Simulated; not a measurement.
# AgI: response to strain

AgI is deformed so: equal xx and yy strain of -3 %. What stress and forces result, by LAPW, PAW and all-electron datasets made for the crystal?

Method: DFT PBE, scalar-relativistic.

## (1) The structure to begin with

It takes space group P4/nmm (No. 129, tetragonal). Conventional cell: a = 4.580 Å, b = 4.580 Å, c = 6.000 Å, α = 90.00°, β = 90.00°, γ = 90.00°. Around Ag (site symmetry -4m2) lie 4 I at 2.91 Å and 4 Ag at 3.24 Å. I (site symmetry 4mm) is surrounded by 4 Ag at 2.91 Å.

Structure file:

```
CELL_PARAMETERS angstrom
4.58000 0.00000 0.00000
0.00000 4.58000 0.00000
0.00000 0.00000 6.00000
ATOMIC_POSITIONS crystal
Ag 0.00000 0.00000 0.00000
Ag 0.50000 0.50000 0.00000
I 0.50000 0.00000 0.30000
I 0.00000 0.50000 0.70000
```

Atoms are numbered in the order of the input: Ag1, Ag2, I3, I4.

## (2) After the deformation

Space group P4/nmm before, P4/nmm after.

## (3) LAPW, all electrons

Input file input.yaml:

```yaml
crystal:
  lattice:
    - [4.4426, 0.0, 0.0]
    - [0.0, 4.4426, 0.0]
    - [0.0, 0.0, 6.0]
  atoms:
    - { symbol: Ag, position: [0.0, 0.0, 0.0] }
    - { symbol: Ag, position: [0.5, 0.5, 0.0] }
    - { symbol: I, position: [0.5, 0.0, 0.3] }
    - { symbol: I, position: [0.0, 0.5, 0.7] }
kpoints:
  mp_grid: { grid: [5, 5, 4] }
  band_path:
    path:
      - [0.0, 0.0, 0.0]
      - [0.0, 0.5, 0.0]
      - [0.5, 0.5, 0.0]
      - [0.0, 0.0, 0.0]
      - [0.0, 0.0, 0.5]
      - [0.0, 0.5, 0.5]
      - [0.5, 0.5, 0.5]
      - [0.0, 0.0, 0.5]
      - [0.0, 0.5, 0.0]
    npoints: 5
scf:
  occupations: { method: fermi_dirac, width: 0.01 }
hamiltonian:
  xc: pbe
  pseudopotentials: { kind: all_electron, lapw: { basis_error: 0.001 } }
output:
  forces: true
  stress: true
  eigenvalues: true
```

Command:

```bash
dft run input.yaml --threads 1 --pin off --max-ram 4096MiB --backend cpu --events-out ev --progress --plain --runs-dir out
```

The program printed, shortened:

```text
LAPW: plane waves up to 7.911 Å⁻¹, error target 1.0e-3 eV per atom; small_component_spin mean_spin; Ag in spheres of 1.449 Å, 19 of its electrons in bands, Dirac shells []; I in spheres of 1.410 Å, 25 of its electrons in bands, Dirac shells []
[...]
Pseudopotentials: kind: all_electron
Pseudopotential: Ag, LAPW, valence charge 19, Koelling and Harmon's equation, gaussian nucleus
Pseudopotential: I, LAPW, valence charge 25, Koelling and Harmon's equation, gaussian nucleus
Functional definition: PBE
[...]
Crystal: 4 atoms, lattice volume = 118.420 Å³
Basis set: ecut = 238.42762983009783 eV, 1015 PW (Γ), exchange–correlation at level 2
Bands: 53, of which v1, the nominal top of the filled ones, is band 44 counted from 1 (43 counted from 0)
Symmetry: 16 space group operations
Space group: P4/nmm (ITA 129), of the structure as read, at distance tolerance 4.9e-5 Å
k-points: 18 of 100
[...]
SCF iter   1: F=—  HF=-676597.450380 eV  |F-HF|=—  |Δ(HF+E_count)|=         —  Δρ=1.18e-2  dr2=3.15e-1  ethr=3.56e-4  ⟨swp⟩=2.9  Hψ=6210  notcnv=0
[...]
the basis was enlarged: its passes take 69.6 KiB over the memory plan, 1 of 1 planned eigensolver slots
[...]
SCF iter   9: F=-676597.212154 eV  HF=-676597.212154 eV  |F-HF|=7.93e-8  |Δ(HF+E_count)|=   1.00e-6  Δρ=5.03e-6  dr2=6.14e-8  ethr=1.19e-9  ⟨swp⟩=3.0  Hψ=2913  notcnv=0
[...]
NSCF: frozen V_eff on 41 k-points
SCF converged after 9 iterations
Free energy (F): -676597.212154 eV
[...]
E sigma→0 (E₀):  -676597.212154 eV
Fermi energy:    10.946510 eV
[...]
--- Forces (eV/Å), atoms counted from 1 ---
  atom   1  Ag     0.00000000     0.00000000     0.00000000
  atom   2  Ag     0.00000000     0.00000000     0.00000000
  atom   3  I     -0.00000000     0.00000000     0.20162944
  atom   4  I     -0.00000000     0.00000000    -0.20162944
[...]
--- Stress (GPa, compression-positive) ---
        2.929618       0.000000       0.000000
        0.000000       2.929618       0.000000
        0.000000       0.000000       3.394947
  P = ⅓ Tr σ = 3.0847 GPa (30.847 kbar)
--- Band table (eV; the first three rows and the last of 18) ---
[...]
```

It took 20 s on 1 thread of Intel Xeon 6975P-C (Granite Rapids), shared host; peak memory 0.46 GiB.

Result: pressure 3.08 GPa; gap 1.27 eV, direct at Γ; largest force 0.202 eV/Å.

## (4) Frozen-core PAW

Input file input.yaml:

```yaml
crystal:
  lattice:
    - [4.4426, 0.0, 0.0]
    - [0.0, 4.4426, 0.0]
    - [0.0, 0.0, 6.0]
  atoms:
    - { symbol: Ag, position: [0.0, 0.0, 0.0] }
    - { symbol: Ag, position: [0.5, 0.5, 0.0] }
    - { symbol: I, position: [0.5, 0.0, 0.3] }
    - { symbol: I, position: [0.0, 0.5, 0.7] }
kpoints:
  mp_grid: { grid: [5, 5, 4] }
scf:
  occupations: { method: fermi_dirac, width: 0.01 }
hamiltonian:
  xc: pbe
  pseudopotentials: { kind: paw }
output:
  forces: true
  stress: true
  eigenvalues: true
  efg: { contact_densities: true }
```

Command:

```bash
dft run input.yaml --threads 1 --pin off --max-ram 4096MiB --backend cpu --events-out ev --progress --plain --runs-dir out
```

The program printed:

```text
Ag, I: output.efg is read without spin–orbit coupling, which moves field gradients at and beside such atoms by some per cent and up to a factor of two; PAW files take it under magnetization.noncollinear and magnetization.spin_orbit
Engine: dft
Pseudopotentials: kind: paw
Pseudopotential: Ag, paw, valence charge 19, recommended cutoff 420 eV (normal)
Pseudopotential: I, paw, valence charge 17, recommended cutoff 420 eV (normal)
[... 1 set-up line as earlier in the session ...]
  parameter kappa = 0.804
  parameter beta = 0.06672455060314922
  exchange = pbe_x(kappa = kappa, mu = beta*pi^2/3)
  correlation = pbe_c(beta = beta)
Crystal: 4 atoms, lattice volume = 118.420 Å³
Basis set: ecut = 420 eV, 2365 PW (Γ), exchange–correlation on 60×60×90 points (8 copies of the dense FFT grid, shifted against one another)
Bands: 44, of which v1, the nominal top of the filled ones, is band 36 counted from 1 (35 counted from 0)
[... 2 set-up lines as earlier in the session ...]
k-points: 18 of 100
Non-local potential: Ag, projectors of the file, l = 0: 3, l = 1: 2, l = 2: 2, l = 3: 1
Non-local potential: I, projectors of the file, l = 0: 2, l = 1: 2, l = 2: 2, l = 3: 2
PAW form: soft (Blöchl's): semilocal exchange-correlation on the pseudo side does not see the compensation charge
PAW one-centre angular grid: Ag, 590 points (default); XC on 64 Gauss nodes
PAW one-centre angular grid: I, 590 points (default); XC on 64 Gauss nodes
Initial density: superposition of atomic densities (neutral atoms: chi_scale 0, normalization atom), corrected by the library's trained network
Initial wavefunctions: pseudopotential atomic-orbital guess
Functional: x = pbe(κ = 0.804, μ = 0.2195149727645171), c = pbe(β = 0.06672455060314922)
SCF iter   1: F=—  HF=-30207.764032 eV  |F-HF|=—  |Δ(HF+E_count)|=         —  Δρ=8.64e-4  dr2=5.60e-4  ethr=1.77e-3  ⟨swp⟩=8.8  Hψ=3517  notcnv=0
preconditioner: auto → Resta (q_TF=auto, 2.511 Å⁻¹)  ε∞=5.2  [insulator: Δε(μ)=1.272 eV  Ē_g=9.986 eV  σ=0.010 eV  W_gap=1.00  n_scr=28 (ndim 8)  ℏωp=20.5 eV  f_vac=0.126  D(μ)=0.00/eV (n_scr^D=0)  ε∞_Penn≈5.2]
SCF iter   2: F=—  HF=-30207.764967 eV  |F-HF|=—  |Δ(HF+E_count)|=   9.35e-4  Δρ=4.69e-4  dr2=2.03e-4  ethr=7.78e-7  ⟨swp⟩=2.9  Hψ=2002  notcnv=0  defer=46
SCF iter   3: F=—  HF=-30207.765138 eV  |F-HF|=—  |Δ(HF+E_count)|=   1.71e-4  Δρ=2.45e-4  dr2=5.01e-5  ethr=2.82e-7  ⟨swp⟩=2.0  Hψ=1115  notcnv=0  defer=28
automatic band count: iteration 3 solves 43 bands in place of 44: the levels show a gap, and the empty bands left out lie too high to hold charge; the band table lists the bands solved (type scf.n_extra_bands for more)
SCF iter   4: F=—  HF=-30207.765176 eV  |F-HF|=—  |Δ(HF+E_count)|=   3.83e-5  Δρ=3.88e-5  dr2=2.29e-6  ethr=6.96e-8  ⟨swp⟩=2.0  Hψ=1159  notcnv=0  defer=28
SCF iter   5: F=—  HF=-30207.765178 eV  |F-HF|=—  |Δ(HF+E_count)|=   1.80e-6  Δρ=1.89e-5  dr2=4.59e-7  ethr=3.18e-9  ⟨swp⟩=2.0  Hψ=1042  notcnv=0  defer=28
SCF iter   6: F=-30207.765179 eV  HF=-30207.765179 eV  |F-HF|=5.14e-8  |Δ(HF+E_count)|=   5.11e-7  Δρ=3.91e-6  dr2=2.78e-8  ethr=1.39e-10  ⟨swp⟩=9.8  Hψ=3547  notcnv=0
SCF 1 converged in 6 iterations: F = -30207.765179 eV  dr2 = 2.78e-8
SCF converged after 6 iterations
Free energy (F): -30207.765179 eV
Harris-Foulkes:  -30207.765179 eV  (|F-HF|=5.14e-8)
Internal energy: -30207.765179 eV  (E = F + TS)
E sigma→0 (E₀):  -30207.765179 eV
Fermi energy:    9.439402 eV
--- Per-component energies (eV) ---
  E_band       = -1430.879688
  E_kinetic    = 1434.687805
  E_local      = -10675.011655  (includes V_loc(G=0)·N_el)
  E_nonlocal   = -17.362467
  E_hartree    = 5106.633730
  E_xc         = -624.331024
  E_vxc        = -724.911922  (∫ρ·V_xc dr)
  E_paw        = -17440.272859  (= ΣΔE_a)
  E_vpaw       = -1661.549871  (= ΣTr[D̂ρ^β])
  E_aug_tail   = 0.000554  (compensation charges beyond the density's cutoff)
  E_ewald      = -7992.109263
  E_smearing   = -0.000000  (= −TS)
  E_closure    = 0.000000  (closes the sum)
  Σ components = -30207.765179   (vs F -30207.765179, Δ=0.00e0)
--- Forces (eV/Å), atoms counted from 1 ---
  atom   1  Ag     0.00000000     0.00000000    -0.00000000
  atom   2  Ag     0.00000000     0.00000000     0.00000000
  atom   3  I      0.00000000     0.00000000     0.20039069
  atom   4  I      0.00000000     0.00000000    -0.20039069
  max |Σ_I F_I| component: 0.00e0 eV/Å
--- Stress (GPa, compression-positive) ---
        2.920512       0.000000       0.000000
        0.000000       2.920512       0.000000
        0.000000       0.000000       3.384064
  P = ⅓ Tr σ = 3.0750 GPa (30.750 kbar)
--- PAW observables at the nuclei: V_zz in 10²¹ V/m², potentials from the cell's mean, atoms counted from 1 ---
  atom   1  Ag V_zz =    -0.986762   η = 0.0000   by run symmetry: allowed
            electrostatic potential = -7475.738884 V   contact ρ = 948375.209268 e/Å³
  atom   2  Ag V_zz =    -0.986762   η = 0.0000   by run symmetry: allowed
            electrostatic potential = -7475.738884 V   contact ρ = 948375.209268 e/Å³
  atom   3  I  V_zz =   +13.940803   η = 0.0000   by run symmetry: allowed
            electrostatic potential = -8889.643791 V   contact ρ = 1603937.005612 e/Å³
  atom   4  I  V_zz =   +13.940803   η = 0.0000   by run symmetry: allowed
            electrostatic potential = -8889.643791 V   contact ρ = 1603937.005612 e/Å³
--- Band table (eV; the first three rows and the last of 18) ---
  k-point 0: bands = ["-82.0940", "-82.0908", "-45.6278", "-45.6278", "-45.5988", "-45.5988", "-45.5933", "-45.5880", "-36.1064", "-36.1060", "-36.0966", "-36.0966", "-36.0957", "-36.0957", "-36.0593", "-36.0586", "-36.0573", "-36.0564", "-4.2892", "-3.5637", "3.6050", "4.2463", "4.3206", "4.3206", "4.4854", "5.1024", "5.1024", "5.6597", "5.8387", "5.9465", "6.4299", "6.7563", "6.7563", "7.8847", "8.8005", "8.8005", "10.0714", "12.3257", "12.8853", "13.9781", "13.9781", "14.9539", "17.7515"]
  k-point 1: bands = ["-82.0940", "-82.0908", "-45.6278", "-45.6278", "-45.5987", "-45.5987", "-45.5933", "-45.5880", "-36.1064", "-36.1060", "-36.0966", "-36.0966", "-36.0956", "-36.0956", "-36.0592", "-36.0587", "-36.0573", "-36.0564", "-4.2036", "-3.6642", "3.6592", "4.1565", "4.2382", "4.2382", "4.4857", "5.1771", "5.1771", "5.6720", "5.8794", "5.9464", "6.4299", "6.9755", "6.9755", "7.6025", "8.4712", "8.4712", "10.9112", "12.4958", "13.0059", "14.1415", "14.3097", "14.3097", "16.5698"]
  k-point 2: bands = ["-82.0940", "-82.0908", "-45.6278", "-45.6278", "-45.5987", "-45.5987", "-45.5933", "-45.5880", "-36.1064", "-36.1060", "-36.0966", "-36.0966", "-36.0955", "-36.0955", "-36.0590", "-36.0589", "-36.0572", "-36.0564", "-4.0605", "-3.8222", "3.7563", "4.0256", "4.1703", "4.1703", "4.4860", "5.2338", "5.2338", "5.6844", "5.9003", "5.9464", "6.4299", "7.3646", "7.3646", "7.4334", "7.9847", "7.9847", "12.1241", "12.8180", "12.8832", "13.3342", "14.7208", "14.7208", "15.2941"]
  k-point 17: bands = ["-82.0926", "-82.0923", "-45.6303", "-45.6275", "-45.5993", "-45.5965", "-45.5909", "-45.5904", "-36.1061", "-36.1060", "-36.0967", "-36.0966", "-36.0958", "-36.0957", "-36.0586", "-36.0586", "-36.0569", "-36.0569", "-3.7153", "-3.6878", "4.0500", "4.2556", "4.6347", "4.6976", "4.7759", "4.8761", "5.1513", "5.1762", "5.6047", "5.7084", "5.7154", "5.8322", "6.2686", "6.8624", "7.1297", "7.6264", "12.8691", "13.3716", "13.4444", "14.1724", "15.9468", "16.2468", "16.2883"]
```

Wall time 3.7 s (1 thread of Intel Xeon 6975P-C (Granite Rapids), shared host); peak memory 0.51 GiB.

In short: pressure 3.08 GPa; gap on the k mesh 1.27 eV; largest force 0.200 eV/Å; Vzz Ag1 -0.99 (η = 0.00), I3 13.94 (η = 0.00) (10²¹ V/m²).

(Continued in part 2 of 2.)
